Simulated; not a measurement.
# Fe2O3 (C2/c)

Computed with an electronic-structure code, DFT PBEsol, scalar-relativistic, plane waves, PAW.

Cutoff 420 eV; k points 10×10×8 on the computed 10-atom cell (Γ-centred); Gaussian smearing, width 0.10 eV; collinear spin from starting moments 0.94 0.94 0.94 0.94 0 0 0 0 0 0 μB.

The structure is relaxed at this level of theory with its symmetry kept.

```cif
data_structure
_symmetry_space_group_name_H-M 'C2/c'
_symmetry_Int_Tables_number 15
_cell_length_a 8.1933
_cell_length_b 4.6630
_cell_length_c 5.1942
_cell_angle_alpha 90.000
_cell_angle_beta 122.158
_cell_angle_gamma 90.000
_cell_volume 168.00
loop_
_atom_site_label
_atom_site_type_symbol
_atom_site_symmetry_multiplicity
_atom_site_Wyckoff_symbol
_atom_site_fract_x
_atom_site_fract_y
_atom_site_fract_z
_atom_site_occupancy
Fe1 Fe 8 f 0.09327 0.74995 0.53591 1
O1 O 4 e 0.00000 0.43425 0.25000 1
O2 O 8 f 0.84182 0.90663 0.24511 1
```

Q: Formation energy from the elements' standard states (uncorrected)?

A: -1.306 eV/atom.

Q: Density of states at the Fermi level?

A: 9.04 states/eV per cell.

Q: Löwdin character within 0.5 eV of the Fermi level?

A: Fe 3d 84 %, O 2p 13 %.

Q: Bader charges (e)?

A: Fe (4 in the cell) 1.45, O (2 in the cell) -0.97, O (4 in the cell) -0.97.

Q: Total moment?

A: 4.00 μB per cell.

Q: Site moments (μB; atoms counted from 1 over the whole cell)?

A: Fe (atom 1) 0.85, Fe (atom 2) 0.85, Fe (atom 3) 0.85, Fe (atom 4) 0.85, O (atom 5) 0.04, O (atom 6) 0.04.

Moments started parallel, and an antiferromagnetic order may lie lower.

Only this magnetic start was tried.

Run times: 3 timed runs behind this needed 3.7 s to 6.3 min of wall time each, on 2 to 4 threads of Intel Xeon Platinum 8259CL (Skylake/Cascade Lake), where recorded. Launch command of the longest: `dft run input.yaml --threads 2 --pin off --max-ram 5120MiB --backend cpu --events-out ev --progress --plain --runs-dir out`. Some hosts were shared, and the program was a development build.
